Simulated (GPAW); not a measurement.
Wanted: an ASE script for a GPAW 26.7.0 run.

| Item | Value |
| --- | --- |
| Task | single point |
| Functional | PBE |
| Potentials or basis | GPAW PAW data sets (gpaw-data 1.2.1) |
| Cutoff | 600 eV |
| Basis | pw |
| k mesh | 9 × 9 × 9 |
| Occupations | fermi-dirac, width 0.05 eV |
| Spin | collinear spin, ferromagnetic start |
| Starting moments | [1.0, 2.0] μB |
| Maxiter | 150 |

Crystal: VRu.

```xyz
2
Lattice="2.9440 0.0000 0.0000 0.0000 2.9440 0.0000 0.0000 0.0000 3.1260" Properties=species:S:1:pos:R:3 pbc="T T T"
Ru    0.0000    0.0000    0.0000
V     1.4720    1.4720    1.5630
```

The input as run:

run.py

```python
from ase import Atoms
from ase.dft.bandgap import bandgap
from ase.io import write
from ase.units import Bohr, GPa
from gpaw import GPAW, PW
from gpaw.elf import elf_from_dft_calculation

atoms = Atoms(['Ru', 'V'],
              cell=[[2.944, 0.0, 0.0],
                    [0.0, 2.944, 0.0],
                    [0.0, 0.0, 3.126]],
              scaled_positions=[[0.0, 0.0, 0.0],
                                [0.5, 0.5, 0.5]],
              pbc=True)
atoms.set_initial_magnetic_moments([1.0, 2.0])

calc = GPAW(mode=PW(600),
            xc='PBE',
            kpts={'size': (9, 9, 9), 'gamma': True},
            occupations={'name': 'fermi-dirac', 'width': 0.05},
            nbands=28,
            convergence={'density': 1e-05, 'energy': 1e-05},
            maxiter=150,
            txt='gpaw.txt')
atoms.calc = calc
energy = atoms.get_potential_energy()
forces = atoms.get_forces()
stress = atoms.get_stress()
calc.write('gs.gpw')
write('result.traj', atoms)
print(f'Energy: {energy:.6f} eV')
print('Forces (eV/A):')
print(forces.round(4))
print('Stress (GPa):', (stress / GPa).round(3))
print('Moments:', calc.get_magnetic_moments().round(3))
print('Fermi level:', round(calc.get_fermi_level(), 4), 'eV')
print(f'Gap: {bandgap(calc)[0]:.4f} eV, direct: {bandgap(calc, direct=True)[0]:.4f} eV')

# fields on the real-space grid
write('density.cube', atoms, data=calc.get_pseudo_density() * Bohr**3)
write('potential.cube', atoms, data=calc.get_electrostatic_potential())
write('spin.cube', atoms, data=(calc.get_pseudo_density(spin=0) - calc.get_pseudo_density(spin=1)) * Bohr**3)
write('elf.cube', atoms, data=elf_from_dft_calculation(calc).data)
```

Potentials or basis: GPAW PAW data sets (gpaw-data 1.2.1), pw.

Command:

```bash
$ OMP_NUM_THREADS=1 python run.py
```

It gave:

| Item | Value |
| --- | --- |
| Pressure | 2.0 GPa |
| Band gap on the k mesh | none (metal or under the smearing width) |
| Net moment | 0.47 μB per cell |
| Site moments | Ru +0.00; V +0.41 μB |

It took 2.3 min on 1 thread of Arm Neoverse V1, on a shared host, peak memory 0.21 GiB.
